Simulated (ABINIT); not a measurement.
This ABINIT 10.8.3 (patched build) run on SiC (Moissanite 3C) needs a look.

The input run.abi:

```
pp_dirpath "./"
pseudos "Si.GGA_PBE-JTH.xml, C.GGA_PBE-JTH.xml"

acell 5.8233258895 5.8233258895 5.8233258895
rprim
     0.0000000000     0.7071067812     0.7071067812
     0.7071067812     0.0000000000     0.7071067812
     0.7071067812     0.7071067812     0.0000000000
ntypat 2
znucl 14 6
natom 2
typat 1 2
xred
     0.0000000000     0.0000000000     0.0000000000
     0.7500000000     0.7500000000     0.7500000000

ecut 517.016339 eV
pawecutdg 38.0
pawxcdev 0

kptopt 1
ngkpt 10 10 10
nshiftk 1
shiftk 0.0 0.0 0.0

ixc -109134
vdw_xc 7

nband 8
occopt 3
tsmear 0.00183747

nstep 100
tolvrs 1.0e-9

iomode 3
prtwf 0
prtden 0
prteig 0
prtebands 0
enunit 2
```

Potentials or basis: JTH PAW PBE v2.0.

Command:

```console
$ abinit run.abi > log 2>&1
```

run.abo:

```text
.Version 10.8.3 of ABINIT
 Symmetries : space group F-4 3 m (#216); Bravais cF (face-center cubic)
================================================================================
 Values of the parameters that define the memory need of the present run
     intxc =       0    ionmov =       0      iscf =      17    lmnmax =       8
     lnmax =       4     mgfft =      24  mpssoang =       2    mqgrid =    3001
     natom =       2  nloc_mem =       2    nspden =       1   nspinor =       1
    nsppol =       1      nsym =      24    n1xccc =       1    ntypat =       2
    occopt =       3   xclevel =       2
       mpw =         564          nfft =       13824          nkpt =          47
[... 49 lines left out ...]

 chkinp: Checking input parameters for consistency.

--- !ERROR
message: |
    Van der Waals DFT-D correction (vdw_xc=7) only available for the following XC functionals:
        GGA-PBE, GGA-BLYP, GGA-BP86, mGGA-TPSS, GGA-RevPBE, PBE0
    Action: change your pseudopotential file.
...

Checking consistency of input data against itself revealed some problem(s).
So, stopping. The details of the problem(s) are given in the error file or the standard output file (= "log" file).
In parallel, the details might not even be printed there. Then, try running in sequential to see the details.

--- !ERROR
message: |
    Checking consistency of input data against itself gave 1 inconsistency.
    The details of the problem can be FOUND ABOVE (or in output or log file).
    In parallel, the details might not even be printed there. Then, try running in sequential to see the details.
...
```

Question: How did it end, and where is the flaw?

Answer: The program refused the input. The input holds a flaw that was put in on purpose: dispersion correction that has no parameters for this functional (ixc = -109134; vdw_xc = 7).
